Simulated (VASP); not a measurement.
The system is Mn3AgN.

```
CELL_PARAMETERS angstrom
4.01950 0.00000 0.00000
0.00000 4.01950 0.00000
0.00000 0.00000 4.01950
ATOMIC_POSITIONS crystal
Ag 0.00000 0.00000 0.00000
Mn 0.50000 0.50000 0.00000
Mn 0.50000 0.00000 0.50000
Mn 0.00000 0.50000 0.50000
N 0.50000 0.50000 0.50000
```

```yaml
Program: VASP 6.6.1
Task: single point
Functional: PBE
Potentials_or_basis: VASP PAW PBE potentials, release 64 (Ag, Mn_pv, N)
Cutoff: 520 eV
k_mesh: 7 × 7 × 7
Occupations: fermi-dirac, width 0.05 eV
Spin: collinear spin, ferromagnetic start
Starting_moments: "[0.0, 4.0, 4.0, 4.0, 0.0] μB"
```

On this cell: pressure -2.3 GPa; largest force zero by symmetry; net moment 10.03 μB per cell; site moments Ag +0.01; Mn +3.30; N -0.08 μB; band gap on the k mesh none (metal or under the smearing width).

The same run follows on a disturbed copy (atoms moved at random, drawn with an rms of 0.05 Å):

```
Ag Mn N
1.0
     4.01950    0.00000    0.00000
     0.00000    4.01950    0.00000
     0.00000    0.00000    4.01950
Ag Mn N
1 3 1
Direct
  0.99923 0.99898 0.00820
  0.50425 0.49112 0.99940
  0.49735 0.00268 0.50383
  0.99370 0.49163 0.48959
  0.50690 0.49130 0.50071
```

Question: What changes?

Answer: The energy (extrapolated to zero smearing) moves by +10.3 meV/atom; pressure -1.9 GPa; largest force 0.824 eV/Å; net moment 10.01 μB per cell; site moments Ag +0.01; Mn +3.30, +3.29; N -0.08 μB; band gap on the k mesh none (metal or under the smearing width).

Forces on the atoms (eV/Å):
```
Ag   0.061 -0.175 -0.250
Mn  -0.176  0.216 -0.009
Mn   0.019 -0.745 -0.045
Mn   0.716  0.204  0.354
N   -0.620  0.500 -0.050
```

Stress tensor (GPa, compression positive):
```
-1.77  0.03  0.01
 0.03 -1.76  0.10
 0.01  0.10 -2.10
```

Caveats: only a ferromagnetic start was run, and an antiferromagnetic order may lie lower in energy.

Of two timed runs behind this (PBE single point; inputs of 5 atoms), the shorter needed 50 s of wall time and the longer 6.3 min, on one MPI rank of Intel Xeon 6975P-C (Granite Rapids). Launch command: `mpirun -np 1 vasp_std > vasp.out`. The hosts were shared with other jobs, which can slow a run.
